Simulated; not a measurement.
**CaCd₂Sb₂: frozen-core PAW against all-electron methods**

```
CELL_PARAMETERS angstrom
4.64900 0.00000 0.00000
-2.32450 4.02615 0.00000
0.00000 0.00000 7.59700
ATOMIC_POSITIONS crystal
Ca 0.00000 0.00000 0.00000
Cd 0.33333 0.66667 0.62970
Cd 0.66667 0.33333 0.37030
Sb 0.33333 0.66667 0.23870
Sb 0.66667 0.33333 0.76130
```

Atoms are numbered in the order listed.

The cell is COD entry 7221360, as deposited and not checked against the literature; nothing was relaxed.

Spin–orbit coupling is left out, though it moves levels of the heavy atoms by tenths of an eV or more.

All numbers are computed: DFT, PBE, PAW with the program's default frozen-core files, scalar-relativistic; DFT, PBE, all-electron PAW with datasets made for the crystal, scalar-relativistic; DFT, PBE, all-electron LAPW, scalar-relativistic.

For PAW: a Γ-centred 9×9×5 k mesh, Fermi–Dirac smearing of 0.08 eV, cutoff 420 eV, no spin polarisation. The crystal-made all-electron datasets (AE datasets) take a cutoff of 240 eV at this cell. LAPW targets a basis error of 0.5 meV/atom. The runs share mesh, smearing and spin set-up. Plane-wave (PAW) pressures include the program's estimate of the Pulay term.

Stress and pressure are positive in compression.

Levels count from the top of the valence band.

```tsv
quantity	PAW	AE datasets	LAPW
pressure (GPa)	1.91	1.92	1.92
stress xx (GPa)	2.05	2.06	2.06
stress zz (GPa)	1.63	1.64	1.64
force on Cd2, z (eV/Å)	0.013	0.013	0.013
force on Sb4, z (eV/Å)	-0.236	-0.238	-0.237
band gap (eV)	0.192	0.193	0.193
highest filled level at M (eV)	-1.316	-1.315	-1.315
lowest empty level at M (eV)	0.372	0.372	0.372
highest filled level at Γ (eV)	0.000	0.000	0.000
lowest empty level at Γ (eV)	0.413	0.413	0.413
highest filled level at L (eV)	-1.231	-1.231	-1.231
lowest empty level at L (eV)	0.939	0.939	0.939
```

PAW's pressure differs from the LAPW value by about 0.01 GPa or less.

Timing: 3 timed runs behind this (inputs of 5 atoms) took 32 s to 2.1 min of wall time each, on 2 threads (processor not recorded). The program was a development build.
